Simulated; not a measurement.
**TaC: the effect of functional**

TaC:

```
CELL_PARAMETERS angstrom
0.00000 2.17762 2.17762
2.17762 0.00000 2.17762
2.17762 2.17762 0.00000
ATOMIC_POSITIONS crystal
Ta 0.00000 0.00000 0.00000
C 0.50000 0.50000 0.50000
```

The cell isn't the ideal one: volume scaled by 0.94.

Alike in all runs:

```yaml
Program: an electronic-structure code
Task: single point
Potentials_or_basis: all-electron LAPW, scalar-relativistic
Basis_error_allowed: 0.001 eV/atom
k_mesh: 10 × 10 × 10
Occupations: fermi-dirac, width 0.05 eV
Spin: no spin polarisation
```

| functional | cutoff | pressure (GPa) |
| --- | --- | --- |
| LDA | 346 eV (chosen from the basis error) | 15.1 |
| PBEsol | 345 eV (chosen from the basis error) | 21.8 |
| r2SCAN | 346 eV (chosen from the basis error) | ? |

Task: What does the run with functional r2SCAN give?

Result: Pressure 28.1 GPa.

Time and hardware: 3 timed runs behind this (inputs of 2 atoms) needed 14 to 16 s of wall time each, on one thread of Arm Neoverse V1. The hosts were shared with other jobs. The program was a development build.
